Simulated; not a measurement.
# Al3Ru2: a faulty run and its cure

The input below was meant for crystalline Al3Ru2, with PBEsol, plane waves and PAW.

```yaml
crystal:
  lattice:
    - [-1.538900875, 1.538900875, 7.14310203]
    - [1.538900875, -1.538900875, 7.14310203]
    - [1.538900875, 1.538900875, -7.14310203]
  atoms:
    - { symbol: Al, position: [0.0, 0.0, 0.0] }
    - { symbol: Al, position: [0.80618462, 0.80618462, 0.0] }
    - { symbol: Al, position: [0.19381538, 0.19381538, 0.0] }
    - { symbol: Ru, position: [0.60586857, 0.60586857, 0.0] }
    - { symbol: Ru, position: [0.39413143, 0.39413143, 0.0] }
basis:
  ecutwfc: 420
kpoints:
  mp_grid: { grid: [16, 16, 16] }
hamiltonian:
  xc: pbesol
scf:
  occupations: { method: gaussian, width: 0.1 }
  max_iter: 2
  convergence: { accept_max_iter: true }
  initial_density: { chi_scale: 0, normalization: atom }
output:
  forces: true
  stress: true
  eigenvalues: true
```

Command:

```bash
dft run input.yaml --threads 1 --pin off --max-ram 2560MiB --backend cpu --events-out ev --progress --plain --runs-dir out
```

From the log (HF is the Harris–Foulkes energy, dr2 the density residual in eV):

```text
Warning: output.stress: scf.convergence.accept_max_iter lets an SCF close with its threshold on dr2 unmet. What such a close leaves in the stress no threshold then bounds, and a free energy that looks settled does not show it. To mend it, remove scf.convergence.accept_max_iter
basis.fft_grid_basis auto: the FFT boxes are laid along the combinations [[1, 0, 1], [0, 1, 1], [0, 0, 1]] of the cell's own vectors, 3.078, 3.078 and 7.467 Å long. The dense box has 24×24×50 points. Along the cell's own vectors, as sized, it would have 50×50×50, 4.34 times as many. Of the 16 symmetry operations that the crystal satisfies within crystal.symmetry.tolerance (time reversal apart …
Pseudopotential: Al, paw, valence charge 3, recommended cutoff 420 eV (normal)
Pseudopotential: Ru, paw, valence charge 16, recommended cutoff 420 eV (normal)
Crystal: 5 atoms, lattice volume = 67.666 Å³
Basis set: ecut = 420 eV, 1331 PW (Γ), FFT grids on a1+a3, a2+a3, a3, exchange–correlation on 48×48×100 points (8 copies of the dense FFT grid, shifted against one another)
Bands: 26, of which v1, the nominal top of the filled ones, is band 21 counted from 1 (20 counted from 0)
Symmetry: 16 space group operations
Space group: I4/mmm (ITA 139), of the structure as read, at distance tolerance 4.1e-5 Å
k-points: 349 of 4096
PAW frozen core: Al, regenerated for the run's functional, and the local potential with it (the file was generated under x = pbe(κ = 0.804, μ = 0.2195), c = pbe(β = 0.0667))
PAW frozen core: Ru, regenerated for the run's functional, and the local potential with it (the file was generated under x = pbe(κ = 0.804, μ = 0.2195), c = pbe(β = 0.0667))
Initial density: superposition of atomic densities
SCF iter   1: HF=-13211.673075 eV  Δρ=9.78e-2  dr2=7.23e0
SCF iter   2: F=-13209.421282 eV  HF=-13210.365060 eV  Δρ=4.36e-2  dr2=1.25e0
stopped at the declared iteration budget: scf.max_iter = 2 spent with dr2 = 1.3e0 eV against the standard gate 1.0e-7 eV (scf.convergence.accept_max_iter; the run is reported unconverged — every observable carries the unconverged density's error)
SCF 1 stopped at its iteration budget after 2 iterations (unconverged): F = -13209.421282 eV  dr2 = 1.25e0
SCF stopped at the declared iteration budget after 2 iterations (unconverged)
Free energy (F): -13209.421282 eV
E sigma→0 (E₀):  -13209.417543 eV
Entropy (-TS):   -0.007477 eV (-1.495 meV/atom)
Fermi energy:    14.847567 eV
--- Forces (eV/Å), atoms counted from 1 ---
  atom   1  Al     0.00000000    -0.00000000     0.00000000
  atom   2  Al     0.00000000    -0.00000000    -0.05517889
  atom   3  Al     0.00000000     0.00000000     0.05517889
  atom   4  Ru     0.00000000    -0.00000000     0.15653776
  atom   5  Ru    -0.00000000     0.00000000    -0.15653776
--- Stress (GPa, compression-positive) ---
       -0.527451       0.000000      -0.000000
        0.000000      -0.527451      -0.000000
       -0.000000       0.000000      -1.727835
  P = ⅓ Tr σ = -0.9276 GPa (-9.276 kbar)
```

Problem. What is the cause?
A. A smearing that washes the moments out
B. Lattice vectors in bohr read as angstrom
C. Lattice vectors converted from bohr twice
D. A Hubbard U on a species that isn't in the cell
E. An unconverged density accepted at the iteration limit

Solution. E. The numbers come from a density that isn't self-consistent. The cure is a higher limit and no acceptance.

Fix (which also takes the starting density of the reference run):

```diff
 scf:
-  max_iter: 2
-  convergence: { accept_max_iter: true }
-  initial_density: { chi_scale: 0, normalization: atom }
```

The mended run converges, with a largest force of 0.032 eV/Å, a pressure of -1.03 GPa.

The mended run took 30 s on 1 thread of Arm Neoverse V2 (shared host), peak memory 0.64 GiB.